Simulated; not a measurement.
The crystal of Ti₃AlN (Pm-3m), relaxed at this level, has 14.05 Å³/atom and no gap on the mesh:

```
Ti Al N
1.0
     4.12667    0.00000    0.00000
     0.00000    4.12667    0.00000
     0.00000    0.00000    4.12667
Ti Al N
3 1 1
Direct
  0.50000 0.00000 0.50000
  0.50000 0.50000 0.00000
  0.00000 0.50000 0.50000
  0.00000 0.00000 0.00000
  0.50000 0.50000 0.50000
```

In a supercell of 20 atoms, Al and Ti atoms were exchanged at random. Each cell was relaxed without symmetry on coarser meshes and computed once more; the crystal stands on its own mesh of 10×10×10. Method: DFT PBE, scalar-relativistic, plane waves, PAW.

Settings: cutoff 420 eV, Γ-centred mesh 6×6×6 on the computed 20-atom cell, Gaussian smearing of 0.10 eV; no spin polarisation.

How do energy, volume and gap follow the disorder?

One draw a row:

| pairs exchanged | E − E(crystal) (meV/atom) | per exchange (eV) | V/V(crystal) | gap on mesh (eV) | P (GPa) | largest force (eV/Å) |
| --- | --- | --- | --- | --- | --- | --- |
| 1 | 86.6 | 1.73 | 0.999 | 0.00 | 0.0 | 0.03 |
| 2 | 204.4 | 2.04 | 1.003 | 0.00 | 0.2 | 0.10 |
| 3 | 304.8 | 2.03 | 1.009 | 0.00 | 0.0 | 0.03 |

Cost: 6 runs of about 67 core-minutes in all (earlier runs that led there not counted), on Arm Neoverse N1 (shared hosts).